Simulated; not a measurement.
Does relaxation matter for the field gradients of WS2 with Zr replacing W?

Start: a supercell of WS2 (space group P6_3/mmc) built from a structure deposited in the COD (the entry's cell lengths or inner coordinates differ somewhat from later room-temperature determinations), with all atoms left at the host's positions.

Space group P-6m2 (No. 187); a = 9.5400, c = 12.5000 Å, γ = 120.00°.

| site | Wyckoff | site symmetry | x | y | z |
| --- | --- | --- | --- | --- | --- |
| Zr | 1a | -6m2 | 0.0000 | 0.0000 | 0.0000 |
| W2 | 6l | m.. | 0.0000 | 0.3333 | 0.0000 |
| W6 | 1c | -6m2 | 0.3333 | 0.6667 | 0.0000 |
| W8 | 1e | -6m2 | 0.6667 | 0.3333 | 0.0000 |
| W10 | 3k | mm2 | 0.1111 | 0.8889 | 0.5000 |
| W12 | 3k | mm2 | 0.1111 | 0.5556 | 0.5000 |
| W14 | 3k | mm2 | 0.4444 | 0.2222 | 0.5000 |
| S19 | 2g | 3m. | 0.0000 | 0.0000 | 0.3750 |
| S20 | 12o | 1 | 0.0000 | 0.3333 | 0.3750 |
| S24 | 2h | 3m. | 0.3333 | 0.6667 | 0.3750 |
| S26 | 2i | 3m. | 0.6667 | 0.3333 | 0.3750 |
| S28 | 6n | .m. | 0.1111 | 0.8889 | 0.8750 |
| S30 | 6n | .m. | 0.1111 | 0.5556 | 0.8750 |
| S32 | 6n | .m. | 0.4444 | 0.2222 | 0.8750 |

One atom of each set is listed.

Level of theory: DFT, PBE, plane waves and PAW, scalar-relativistic, 420 eV cutoff, Γ-centred 3×3×2 k-points, Fermi–Dirac smearing 0.01 eV.

The largest force at the start is 1.5 eV/Å. Relaxing the ions at fixed cell moves them by 0.103 Å at most (atom 47, S) and 0.036 Å rms.

```
site  moved (Å)             first shell before              first shell after  V_zz before (10²¹ V/m²)  η before
  Zr      0.000                  6 S at 2.41 Å                  6 S at 2.51 Å                    -7.74      0.00
  W2      0.031                  6 S at 2.41 Å             6 S at 2.40–2.42 Å                   -15.08      0.55
  W6      0.000                  6 S at 2.41 Å                  6 S at 2.41 Å                   -16.27      0.00
  W8      0.000                  6 S at 2.41 Å                  6 S at 2.41 Å                   -16.32      0.00
 W10      0.000                  6 S at 2.41 Å             6 S at 2.41–2.42 Å                   -17.69      0.00
 W12      0.000                  6 S at 2.41 Å                  6 S at 2.41 Å                   -17.46      0.01
 W14      0.000                  6 S at 2.41 Å                  6 S at 2.41 Å                   -17.41      0.00
 S28      0.103  2 W at 2.41 Å, 1 Zr at 2.41 Å  2 W at 2.41 Å, 1 Zr at 2.51 Å                    -7.74      0.49
 S30      0.012                  3 W at 2.41 Å             3 W at 2.40–2.41 Å                    -4.25      0.06
 S32      0.007                  3 W at 2.41 Å             3 W at 2.41–2.42 Å                    -4.27      0.15
```

Question: What are V_zz and η after the relaxation?

Answer: 

```csv
site,V_zz after,η after,change of V_zz
Zr,-4.15,0.00,+3.59
W2,-16.06,0.55,-0.98
W6,-14.71,0.00,+1.56
W8,-16.77,0.00,-0.45
W10,-17.43,0.01,+0.26
W12,-17.16,0.01,+0.30
W14,-17.07,0.00,+0.34
S28,-6.31,0.59,+1.43
S30,-4.00,0.08,+0.25
S32,-4.51,0.03,-0.24
```

The largest change of V_zz is on Zr, from -7.74 to -4.15. In per cent, |V_zz| changes by -46 on Zr, -10 to +6 on W, -18 to +6 on S (all sites that start above 2). The table leaves out 4 of the 14 sites, with |V_zz| up to 4.73; their tensors move by 0.15 at most along any direction. The statements above cover all sites.

The run isn't spin-polarised, and a state with spin may lie lower. The defect repeats with the cell of 54 atoms, so it feels its images: sites between two images don't show the values beside a lone defect, and zeros or small values of η there can come from the images' arrangement. S and W carry a gradient in the pure host already, so the values there aren't the defect's effect alone. The defect cell has no gap above 0.1 eV on its mesh, so the values can hang on the smearing and the k-mesh. Without spin–orbit coupling the gradients at and beside W can be off by some per cent, at some sites by far more.
Before: The neighbours have not yet relaxed around the defect (largest force 1.5 eV/Å), and relaxing can change the values around it severalfold.
After: The relaxation keeps the site symmetry -6m2 of the start, so the impurity can't leave its site; a distortion that would localise the partly filled state isn't explored.

Run times: of two timed runs behind this (inputs of 54 atoms), the shorter took 2.2 min of wall time and the longer 4.9 min, on 4 threads of Arm Neoverse V1. Launch command: `dft run input.yaml --threads 4 --pin off --max-ram 8192MiB --backend cpu --events-out ev --progress --plain --runs-dir out`. The machines were shared, and the program was a development build.
